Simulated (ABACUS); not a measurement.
LaSb:

```
La Sb
1.0
     0.00000    3.24500    3.24500
     3.24500    0.00000    3.24500
     3.24500    3.24500    0.00000
La Sb
1 1
Cartesian
  0.0000 0.0000 0.0000
  3.2450 3.2450 3.2450
```

```yaml
Program: ABACUS 3.10.1
Task: single point
Functional: PBE
Potentials_or_basis: PseudoDojo NC SR 0.4.1 PBE standard
Cutoff: 1510 eV
Density_cutoff: 6041 eV
Basis: DZP LCAO (the cutoffs set its grid)
k_mesh: 7 × 7 × 7
Occupations: fermi-dirac, width 0.05 eV
Spin: no spin polarisation
```

On this cell: pressure 2.0 GPa; largest force zero by symmetry; band gap on the k mesh none (metal or under the smearing width).

The same run follows on a disturbed copy (atoms moved at random, drawn with an rms of 0.05 Å):

```
CELL_PARAMETERS angstrom
0.00000 3.24500 3.24500
3.24500 0.00000 3.24500
3.24500 3.24500 0.00000
ATOMIC_POSITIONS crystal
La 0.99346 0.99185 0.01629
Sb 0.49396 0.49807 0.50221
```

Q: What does the disturbed cell give?

A: The energy (extrapolated to zero smearing) moves by +3.1 meV/atom; pressure 2.1 GPa; largest force 0.219 eV/Å; band gap on the k mesh none (metal or under the smearing width).

Forces in eV/Å, atoms in the order of the input:
```
La  -0.101 -0.174  0.086
Sb   0.101  0.174 -0.086
```

Stress tensor (GPa, compression positive):
```
 2.05 -0.03  0.02
-0.03  2.13  0.03
 0.02  0.03  2.04
```

Caveats: the atomic orbitals were generated for these runs and aren't a published set; the basis of atomic orbitals isn't converged, which shifts pressures, moduli and gaps.

Cost: of two timed runs behind this (PBE single point; inputs of 2 atoms), the shorter needed 9.5 s of wall time and the longer 12 s, on 4 MPI ranks of Intel Xeon at 2.8 GHz (Skylake/Cascade Lake). Launch command: `OMP_NUM_THREADS=1 mpirun -np 4 abacus > log`. The hosts were shared with other jobs, which can slow a run.
